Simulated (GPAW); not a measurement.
# YN (Fm-3m) in GPAW: a series of runs

One crystal, YN, is run at these levels: PBEsol; tasks: band structure.

Program: GPAW 26.7.0. These are calculated values, not measurements. Logs are shortened: lines on timing, memory, paths and dates and some standing lists are left out, and cuts for length are marked. The log counts tension as positive stress, the text compression.

## 1. The crystal as given

The structure is cubic, space group Fm-3m (No. 225). The conventional cell has a = 4.877 Å, b = 4.877 Å, c = 4.877 Å, α = 90.00°, β = 90.00°, γ = 90.00°. Around Y (site symmetry m-3m) lie 6 N at 2.44 Å. N (site symmetry m-3m) is surrounded by 6 Y at 2.44 Å.

## 2. Band structure, PBEsol

Contents of run.py:

```python
from ase import Atoms
from ase.dft.bandgap import bandgap
from ase.io import write
from ase.units import GPa
from gpaw import GPAW, PW, setup_paths

setup_paths.insert(0, '.')

atoms = Atoms(['Y', 'N'],
              cell=[[0.0, 2.4385, 2.4385],
                    [2.4385, 0.0, 2.4385],
                    [2.4385, 2.4385, 0.0]],
              scaled_positions=[[0.0, 0.0, 0.0],
                                [0.5, 0.5, 0.5]],
              pbc=True)

calc = GPAW(mode=PW(800),
            xc='PBEsol',
            kpts={'size': (9, 9, 9), 'gamma': True},
            occupations={'name': 'fermi-dirac', 'width': 0.05},
            nbands=18,
            convergence={'density': 1e-05, 'energy': 1e-05},
            maxiter=150,
            txt='gpaw.txt')
atoms.calc = calc
energy = atoms.get_potential_energy()
forces = atoms.get_forces()
stress = atoms.get_stress()
calc.write('gs.gpw')
write('result.traj', atoms)
print(f'Energy: {energy:.6f} eV')
print('Forces (eV/A):')
print(forces.round(4))
print('Stress (GPa):', (stress / GPa).round(3))
print('Fermi level:', round(calc.get_fermi_level(), 4), 'eV')
print(f'Gap: {bandgap(calc)[0]:.4f} eV, direct: {bandgap(calc, direct=True)[0]:.4f} eV')

path = atoms.cell.bandpath('GXWKGLUWLK,UX', npoints=60, eps=1e-4)
bs_calc = calc.fixed_density(kpts=path, symmetry='off', nbands=27,
                             convergence={'bands': 'CBM+6.0', 'eigenstates': 1e-6}, txt='bands.txt')
bs = bs_calc.band_structure()
bs.write('bs.json')
print(f'Gap on the path: {bandgap(bs_calc)[0]:.4f} eV')
```

Potentials or basis: PAW data sets generated in the run's folder for this functional, pw.

Started as:

```bash
> gpaw-setup -f PBEsol N Y
> OMP_NUM_THREADS=1 python run.py
```

gpaw.txt:

```text
__  _  _
 | _ |_)|_||  |
 |__||  | ||/\| - 26.7.0

Input parameters:
  mode=PW(ecut=800.0),
  convergence={'density': 1e-05, 'energy': 1e-05},
  kpts=MonkhorstPack(size=(9, 9, 9), gamma=True),
  maxiter=150,
  nbands=18,
  occupations=Occupations(name='fermi-dirac', width=0.05),
  xc=XC(name='PBEsol')

Diagonalizing LCAO Hamiltonian
Converting LCAO to pw mode

               N

       Y

Atoms  # Å, Bohr magnetons
|   | symbol |        x |        y |        z |    initial magnetic moments |
|---|--------|----------|----------|----------|-----------------------------|
| 0 |      Y | 0.000000 | 0.000000 | 0.000000 | ( 0.0000,  0.0000,  0.0000) |
| 1 |      N | 2.438500 | 2.438500 | 2.438500 | ( 0.0000,  0.0000,  0.0000) |

Unit cell  # Å
| periodic |        x |        y |        z |  lengths |    angles |
|----------|----------|----------|----------|----------|-----------|
|      yes | 0.000000 | 2.438500 | 2.438500 | 3.448560 | 60.000000 |
|      yes | 2.438500 | 0.000000 | 2.438500 | 3.448560 | 60.000000 |
|      yes | 2.438500 | 2.438500 | 0.000000 | 3.448560 | 60.000000 |

Number of symmetries: 48
Symmetry operations  # r_c * U_cc + t_c -> r_c
|    | kind |            matrix            |
|----|------|------------------------------|
|  0 |  σ   |  1, 0, 0,  1, 0,-1,  1,-1, 0 |
|  1 |  C2  |  1, 0, 0,  1,-1, 0,  1, 0,-1 |
|  2 |  E   |  1, 0, 0,  0, 1, 0,  0, 0, 1 |
|  3 |  σ   |  1, 0, 0,  0, 0, 1,  0, 1, 0 |
|  4 |  C4  |  1, 0,-1,  1, 0, 0,  1,-1, 0 |
|  5 |  S6  |  1, 0,-1,  1,-1, 0,  1, 0, 0 |
|  6 |  σ   |  1, 0,-1,  0, 1,-1,  0, 0,-1 |
|  7 |  C3  |  1, 0,-1,  0, 0,-1,  0, 1,-1 |
|  8 |  S6  |  1,-1, 0,  1, 0, 0,  1, 0,-1 |
|  9 |  C4  |  1,-1, 0,  1, 0,-1,  1, 0, 0 |
| 10 |  C3  |  1,-1, 0,  0,-1, 1,  0,-1, 0 |
| 11 |  σ   |  1,-1, 0,  0,-1, 0,  0,-1, 1 |
| 12 |  σ   |  0, 1, 0,  1, 0, 0,  0, 0, 1 |
| 13 |  C4  |  0, 1, 0,  0, 1,-1, -1, 1, 0 |
| 14 |  C3  |  0, 1, 0,  0, 0, 1,  1, 0, 0 |
| 15 |  S6  |  0, 1, 0, -1, 1, 0,  0, 1,-1 |
| 16 |  C2  |  0, 1,-1,  1, 0,-1,  0, 0,-1 |
| 17 |  σ   |  0, 1,-1,  0, 1, 0, -1, 1, 0 |
| 18 |  S4  |  0, 1,-1,  0, 0,-1,  1, 0,-1 |
| 19 |  C4  |  0, 1,-1, -1, 1, 0,  0, 1, 0 |
| 20 |  C3  |  0, 0, 1,  1, 0, 0,  0, 1, 0 |
| 21 |  σ   |  0, 0, 1,  0, 1, 0,  1, 0, 0 |
| 22 |  S6  |  0, 0, 1,  0,-1, 1, -1, 0, 1 |
| 23 |  C4  |  0, 0, 1, -1, 0, 1,  0,-1, 1 |
| 24 |  S4  |  0, 0,-1,  1, 0,-1,  0, 1,-1 |
| 25 |  C3  |  0, 0,-1,  0, 1,-1,  1, 0,-1 |
| 26 |  C2  |  0, 0,-1,  0,-1, 0, -1, 0, 0 |
| 27 |  S6  |  0, 0,-1, -1, 0, 0,  0,-1, 0 |
| 28 |  S4  |  0,-1, 1,  1,-1, 0,  0,-1, 0 |
| 29 |  C4  |  0,-1, 1,  0, 0, 1, -1, 0, 1 |
| 30 |  C2  |  0,-1, 1,  0,-1, 0,  1,-1, 0 |
| 31 |  σ   |  0,-1, 1, -1, 0, 1,  0, 0, 1 |
| 32 |  C3  |  0,-1, 0,  1,-1, 0,  0,-1, 1 |
| 33 |  S6  |  0,-1, 0,  0, 0,-1, -1, 0, 0 |
| 34 |  S4  |  0,-1, 0,  0,-1, 1,  1,-1, 0 |
| 35 |  C2  |  0,-1, 0, -1, 0, 0,  0, 0,-1 |
| 36 |  C2  | -1, 1, 0,  0, 1, 0,  0, 1,-1 |
| 37 |  S6  | -1, 1, 0,  0, 1,-1,  0, 1, 0 |
| 38 |  S4  | -1, 1, 0, -1, 0, 1, -1, 0, 0 |
| 39 |  C3  | -1, 1, 0, -1, 0, 0, -1, 0, 1 |
| 40 |  S6  | -1, 0, 1,  0, 0, 1,  0,-1, 1 |
| 41 |  C2  | -1, 0, 1,  0,-1, 1,  0, 0, 1 |
| 42 |  C3  | -1, 0, 1, -1, 1, 0, -1, 0, 0 |
| 43 |  S4  | -1, 0, 1, -1, 0, 0, -1, 1, 0 |
| 44 |  C2  | -1, 0, 0,  0, 0,-1,  0,-1, 0 |
| 45 |  i   | -1, 0, 0,  0,-1, 0,  0, 0,-1 |
| 46 |  σ   | -1, 0, 0, -1, 1, 0, -1, 0, 1 |
| 47 |  C2  | -1, 0, 0, -1, 0, 1, -1, 1, 0 |

BZ-sampling:
  Number of BZ points: 729
  Number of IBZ points: 35

  Monkhorst-Pack size: [9, 9, 9]
  Monkhorst-Pack shift: [0, 0, 0]

K-points  # in reciprocal-cell coordinates
|     |                                coordinates |     weight |
|-----|--------------------------------------------|------------|
|   0 | (  0.00000000,   0.00000000,   0.00000000) | 0.00137174 |
|   1 | (  0.11111111,   0.11111111,   0.00000000) | 0.00823045 |
|   2 | (  0.11111111,   0.11111111,   0.11111111) | 0.01097394 |
|   3 | (  0.22222222,   0.11111111,   0.11111111) | 0.01646091 |
|   4 | (  0.22222222,   0.22222222,   0.00000000) | 0.00823045 |
|   5 | (  0.22222222,   0.22222222,   0.11111111) | 0.03292181 |
|   6 | (  0.22222222,   0.22222222,   0.22222222) | 0.01097394 |
|   7 | (  0.33333333,   0.22222222,   0.11111111) | 0.03292181 |
|   8 | (  0.33333333,   0.22222222,   0.22222222) | 0.03292181 |
|   9 | (  0.33333333,   0.33333333,  -0.33333333) | 0.01646091 |
| ... |                                            |            |
|  34 | (  0.44444444,   0.44444444,   0.44444444) | 0.01097394 |

Plane wave coefficients: 1504
Cutoff: 800.0 eV

Spin-components: 1 (collinear spins)
Bands:           18
Projectors:      11
Spin-degeneracy: 2
Datatype:        complex128

Parallelization:
  kpt:    1
  domain: 1
  band:   1

Density:
  Valence electrons: 16.0
  Components: 1
  Grid points: [24 24 24]
  Charge: 0.0  # |e|

Potential:
  Grid points: [24 24 24]

species:
  Y:
    name:    Yttrium
    Z:       39.0
    valence: 11
    core:    28
    charge:  0.0  # [|e|]
    compensation charges:
      type: gauss
      rc: 0.40  # [Å]
      lmax: 2
    cutoffs:
      filter: 2.39  # [Å]
      core: 1.70  # [Å]
    projectors
    | kind |    occ | energy [eV] | rcut [Å] |
    |------|--------|-------------|----------|
    |   4s |  2.000 |     -47.929 |    1.328 |
    |   5s |  2.000 |      -4.119 |    1.328 |
    |   4p |  6.000 |     -27.892 |    1.318 |
    |   5p |  0.000 |      -1.425 |    1.318 |
    |   4d |  1.000 |      -2.527 |    1.286 |
    |    d |        |      24.684 |    1.286 |

    Using partial waves for Y as LCAO basis

  N:
    name:    Nitrogen
    Z:       7.0
    valence: 5
    core:    2
    charge:  0.0  # [|e|]
    compensation charges:
      type: gauss
      rc: 0.18  # [Å]
      lmax: 2
    cutoffs:
      filter: 1.11  # [Å]
      core: 0.96  # [Å]
    projectors
    | kind |    occ | energy [eV] | rcut [Å] |
    |------|--------|-------------|----------|
    |   2s |  2.000 |     -18.455 |    0.603 |
    |   2p |  3.000 |      -7.035 |    0.529 |
    |    s |        |       8.756 |    0.603 |
    |    p |        |      20.177 |    0.529 |
    |    d |        |       0.000 |    0.577 |

    Using partial waves for N as LCAO basis

Reference energy: -93513.408812  # eV

eigensolver:
  PPCG
  Converge bands: occupied
  niter=2

density mixing:
  MSR1-Mixer
  Pratt-step length: 0.05
  Maximum mixing coefficient: 0.75
  Old densities: 10
  SVD Regularization: 0.005
  Good broyden scale: 1.0
  Trust region scale: 1.0
  Backstep threshold: 4.0
  History deletion threshold: 6.0
  Fourier metric: weight=20.0, sigma=0.015

occupation numbers:
  Fermi-Dirac:
    width: 0.0500  # eV

poisson solver:
  ecut: 6400.0  # eV

xc functional:
  name: PBEsol with 2 nearest neighbor stencil

convergence criteria:
[... 6 lines left out ...]
|iter     | |      energy | eigst |  dens |
|---------|-|-------------|-------|-------|
|iter:   1| |  -19.406913 | -0.25 |       |
|iter:   2| |  -18.763451 | -2.16 | -0.83 |
|iter:   3| |  -17.472114 | -1.32 | -0.89 |
|iter:   4| |  -17.461928 | -2.73 | -1.49 |
|iter:   5| |  -17.462768 | -3.13 | -1.68 |
|iter:   6| |  -17.462192 | -4.70 | -2.63 |
|iter:   7| |  -17.462202 | -5.91 | -3.19 |
|iter:   8| |  -17.462205c| -7.22 | -3.80 |
|iter:   9| |  -17.462204c| -8.22c| -4.27 |
|iter:  10| |  -17.462204c| -9.23c| -5.36c|

Converged in 10 steps
Energy contributions relative to reference atoms: (reference = -93513.408812)

Energy contributions:
  Kinetic:          13.379595
  Coulomb:         -13.743776
  Zero:             -0.207186
  External:          0.000000
  Xc:              -16.890578
  Entropy:          -0.000520
  Spinorbit:         0.000000
  ----------------------------
  Free energy:     -17.462464
  Extrapolated:    -17.462204

dipole moment: (-18.205829, -18.205829, -18.205829)  # |e|*Ang

Fermi level: 8.436
Eigenvalues  # (at kpt = [0.000, 0.000, 0.000])
| band index |      eig [eV] | occ [0-2] |
|------------|---------------|-----------|
|          0 |       -32.276 |     2.000 |
|          1 |       -11.966 |     2.000 |
|          2 |       -11.966 |     2.000 |
|          3 |       -11.966 |     2.000 |
|          4 |        -4.478 |     2.000 |
|          5 |         8.368 |     1.594 |
[... 8 lines left out ...]
|         14 |        19.134 |     0.000 |
|         15 |        31.813 |     0.000 |
|        ... |               |           |
|         17 |        31.813 |     0.000 |

Gap: 0.175 eV
Transition (v -> c):
  (s=0, k=0, n=7, [0.00, 0.00, 0.00]) -> (s=0, k=30, n=8, [0.44, 0.44, 0.00])
Direct/indirect transitions are different
Direct gap: 0.580 eV
Transition at: (s=0, k=30, n=7, [0.44, 0.44, 0.00])

Forces  # eV/Ang
|        x |        y |       z |
|----------|----------|---------|
|  0.00000 |  0.00000 | 0.00000 |  # Y    0
| -0.00000 | -0.00000 | 0.00000 |  # N    1

Stress tensor  # eV/Ang^3
|         x |         y |         z |
|-----------|-----------|-----------|
|  0.020084 |  0.000000 | -0.000000 |
|  0.000000 |  0.020084 | -0.000000 |
| -0.000000 | -0.000000 |  0.020084 |

# Writing to gs.gpw (mode='')
```

Run time: 41 s. Hardware: 1 thread of Arm Neoverse V2, shared host; peak memory 0.25 GiB.

Results:

```yaml
Free_energy: -17.4625 eV
Pressure: -3.2 GPa
Band_gap_on_the_k_mesh: 0.17 eV, indirect (least direct gap 0.58 eV)
Band_gap_along_the_path: 0.11 eV, indirect (least direct gap 0.50 eV)
```

Levels at the corners of the path, in eV from the valence-band top:
| point | band 5 | band 6 | band 7 | band 8 | band 9 | band 10 | band 11 | band 12 |
| --- | --- | --- | --- | --- | --- | --- | --- | --- |
| Γ | -12.85 | 0.00 | 0.00 | 0.00 | 3.12 | 3.12 | 3.12 | 4.16 |
| X | -12.41 | -1.50 | -0.39 | -0.39 | 0.11 | 6.91 | 7.32 | 8.01 |
| W | -11.90 | -2.18 | -1.56 | -1.56 | 3.99 | 3.99 | 7.40 | 8.02 |
| K | -11.94 | -2.22 | -1.60 | -1.32 | 2.42 | 6.29 | 7.11 | 7.81 |
| Γ | -12.85 | 0.00 | 0.00 | 0.00 | 3.12 | 3.12 | 3.12 | 4.16 |
| L | -11.03 | -4.13 | -2.27 | -2.27 | 5.72 | 6.42 | 6.42 | 6.66 |
| U | -11.94 | -2.22 | -1.60 | -1.32 | 2.42 | 6.29 | 7.11 | 7.81 |
| W | -11.90 | -2.18 | -1.56 | -1.56 | 3.99 | 3.99 | 7.40 | 8.02 |
| L | -11.03 | -4.13 | -2.27 | -2.27 | 5.72 | 6.42 | 6.42 | 6.66 |
| K | -11.94 | -2.22 | -1.60 | -1.32 | 2.42 | 6.29 | 7.11 | 7.81 |
| U | -11.94 | -2.22 | -1.60 | -1.32 | 2.42 | 6.29 | 7.11 | 7.81 |
| X | -12.41 | -1.50 | -0.39 | -0.39 | 0.11 | 6.91 | 7.32 | 8.01 |

## 3. Band structure, PBEsol, spin-orbit coupling, no magnetisation

Changes to run.py since step 2:

```diff
@@ -1 +1,2 @@
+import numpy as np
 from ase import Atoms
@@ -5,2 +6,3 @@
 from gpaw import GPAW, PW, setup_paths
+from gpaw.spinorbit import soc_eigenstates
 
@@ -43 +45,7 @@
 print(f'Gap on the path: {bandgap(bs_calc)[0]:.4f} eV')
+
+soc = soc_eigenstates(bs_calc, theta=90, phi=0)
+np.savetxt('soc_bands.dat', soc.eigenvalues(), fmt='%.4f')
+mesh = soc_eigenstates('gs.gpw', theta=90, phi=0)
+np.savetxt('soc_mesh.dat', mesh.eigenvalues(), fmt='%.4f')
+print('Fermi level with spin-orbit coupling:', round(mesh.fermi_level, 4), 'eV')
```

Potentials or basis: PAW data sets generated in the run's folder for this functional, pw.

Started as:

```bash
> gpaw-setup -f PBEsol N Y
> OMP_NUM_THREADS=1 python run.py
```

gpaw.txt:

```text
__  _  _
 | _ |_)|_||  |
 |__||  | ||/\| - 26.7.0

Input parameters:
  mode=PW(ecut=800.0),
  convergence={'density': 1e-05, 'energy': 1e-05},
  kpts=MonkhorstPack(size=(9, 9, 9), gamma=True),
  maxiter=150,
  nbands=18,
  occupations=Occupations(name='fermi-dirac', width=0.05),
  xc=XC(name='PBEsol')

Diagonalizing LCAO Hamiltonian
Converting LCAO to pw mode

               N

       Y

Atoms  # Å, Bohr magnetons
|   | symbol |        x |        y |        z |    initial magnetic moments |
|---|--------|----------|----------|----------|-----------------------------|
| 0 |      Y | 0.000000 | 0.000000 | 0.000000 | ( 0.0000,  0.0000,  0.0000) |
| 1 |      N | 2.438500 | 2.438500 | 2.438500 | ( 0.0000,  0.0000,  0.0000) |

Unit cell  # Å
| periodic |        x |        y |        z |  lengths |    angles |
|----------|----------|----------|----------|----------|-----------|
|      yes | 0.000000 | 2.438500 | 2.438500 | 3.448560 | 60.000000 |
[... 206 lines left out ...]
  Coulomb:         -13.743776
  Zero:             -0.207186
  External:          0.000000
  Xc:              -16.890578
  Entropy:          -0.000520
  Spinorbit:         0.000000
  ----------------------------
  Free energy:     -17.462464
  Extrapolated:    -17.462204

dipole moment: (-18.205829, -18.205829, -18.205829)  # |e|*Ang

Fermi level: 8.436
Eigenvalues  # (at kpt = [0.000, 0.000, 0.000])
| band index |      eig [eV] | occ [0-2] |
|------------|---------------|-----------|
|          0 |       -32.276 |     2.000 |
|          1 |       -11.966 |     2.000 |
|          2 |       -11.966 |     2.000 |
|          3 |       -11.966 |     2.000 |
|          4 |        -4.478 |     2.000 |
|          5 |         8.368 |     1.594 |
[... 8 lines left out ...]
|         14 |        19.134 |     0.000 |
|         15 |        31.813 |     0.000 |
|        ... |               |           |
|         17 |        31.813 |     0.000 |

Gap: 0.175 eV
Transition (v -> c):
  (s=0, k=0, n=7, [0.00, 0.00, 0.00]) -> (s=0, k=30, n=8, [0.44, 0.44, 0.00])
Direct/indirect transitions are different
Direct gap: 0.580 eV
Transition at: (s=0, k=30, n=7, [0.44, 0.44, 0.00])

Forces  # eV/Ang
|        x |        y |       z |
|----------|----------|---------|
|  0.00000 |  0.00000 | 0.00000 |  # Y    0
| -0.00000 | -0.00000 | 0.00000 |  # N    1

Stress tensor  # eV/Ang^3
|         x |         y |         z |
|-----------|-----------|-----------|
|  0.020084 |  0.000000 | -0.000000 |
|  0.000000 |  0.020084 | -0.000000 |
| -0.000000 | -0.000000 |  0.020084 |

# Writing to gs.gpw (mode='')
```

Wall time 42 s (1 thread of Arm Neoverse V2, shared host); peak memory 0.29 GiB.

Results:

```yaml
Free_energy: -17.4625 eV
Pressure: -3.2 GPa
Band_gap_on_the_k_mesh: 0.15 eV, indirect (least direct gap 0.53 eV)
Band_gap_along_the_path: 0.09 eV, indirect (least direct gap 0.45 eV)
```

Levels at the corners of the path, in eV from the valence-band top:
| point | band 14 | band 15 | band 16 | band 17 | band 18 | band 19 |
| --- | --- | --- | --- | --- | --- | --- |
| Γ | 0.00 | 0.00 | 0.00 | 3.08 | 3.08 | 3.08 |
| X | -0.45 | -0.35 | -0.35 | 0.09 | 0.09 | 6.89 |
| W | -1.65 | -1.50 | -1.50 | 3.96 | 3.96 | 3.99 |
| K | -1.62 | -1.33 | -1.33 | 2.40 | 2.40 | 6.27 |
| Γ | 0.00 | 0.00 | 0.00 | 3.08 | 3.08 | 3.08 |
| L | -2.29 | -2.29 | -2.29 | 5.70 | 5.70 | 6.38 |
| U | -1.62 | -1.33 | -1.33 | 2.40 | 2.40 | 6.27 |
| W | -1.65 | -1.50 | -1.50 | 3.96 | 3.96 | 3.99 |
| L | -2.29 | -2.29 | -2.29 | 5.70 | 5.70 | 6.38 |
| K | -1.62 | -1.33 | -1.33 | 2.40 | 2.40 | 6.27 |
| U | -1.62 | -1.33 | -1.33 | 2.40 | 2.40 | 6.27 |
| X | -0.45 | -0.35 | -0.35 | 0.09 | 0.09 | 6.89 |

Caveat: spin-orbit coupling was added after a scalar SCF, so levels and gaps hold it while energy, forces, pressure and moments don't; this program's spin-orbit splittings come out too wide for heavy elements.
